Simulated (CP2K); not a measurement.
Mg:

```
CELL_PARAMETERS angstrom
3.07052 0.00000 0.00000
-1.02351 2.89491 0.00000
-1.02351 -1.44746 2.50707
ATOMIC_POSITIONS crystal
Mg 0.00000 0.00000 0.00000
```

This isn't the form of Mg at room conditions, which is hcp.

```yaml
Program: CP2K 2026.2
Task: relaxation of cell and atoms
Functional: RPBE
Dispersion: D3(BJ)
Potentials_or_basis: POTENTIAL_UZH Mg GTH-PBE-q10; TZVP-MOLOPT-PBE-GTH basis
Density_cutoff: 19048 eV
k_mesh: 11 × 11 × 11
Occupations: methfessel-paxton, width 0.2 eV
Spin: no spin polarisation
```

At the start: pressure -11.2 GPa; volume 22.29 Å³/atom.

Problem. Where does the relaxation end?

Solution. Over 12 steps the energy falls by 236.8 meV/atom and the volume is 17.02 Å³/atom (-23.6 %); space group Im-3m (No. 229, to 0.05 Å).

Step by step:
```csv
step,energy change (eV),largest force (eV/Å),volume (Å³)
1,0.0000,0.0000,22.15
2,-0.1938,0.0000,17.21
3,-0.1967,0.0000,17.79
4,-0.1982,0.0000,17.65
5,-0.2030,0.0000,17.27
6,-0.2209,0.0000,16.91
7,-0.2301,0.0000,16.68
8,-0.2354,0.0000,16.79
9,-0.2367,0.0000,16.97
10,-0.2368,0.0000,17.01
11,-0.2368,0.0000,17.02
12,-0.2368,0.0000,17.02
```

Final structure:
```
CELL_PARAMETERS angstrom
2.80869 0.00000 0.00000
-0.93506 2.64456 0.00000
-0.93419 -1.32454 2.29090
ATOMIC_POSITIONS crystal
Mg 0.00000 0.00000 0.00000
```

Caveat: the printed path begins after the first move; the volume moved by over 15 % at a fixed basis, so the end points are rough; the potentials were made for another functional, which shifts forces and pressure; the basis of atomic orbitals isn't converged, which shifts pressures, moduli and gaps; the run breaks the cell's symmetry a little; pairwise dispersion overbinds metals, which lowers pressure and volume.

Timing: the RPBE+D3(BJ) cell relaxation behind this took 5.4 min of wall time on one thread of Arm Neoverse V1. The command was `OMP_NUM_THREADS=1 cp2k.psmp -i mg_vcrelax.inp -o mg_vcrelax.out`. The host was shared with other jobs.
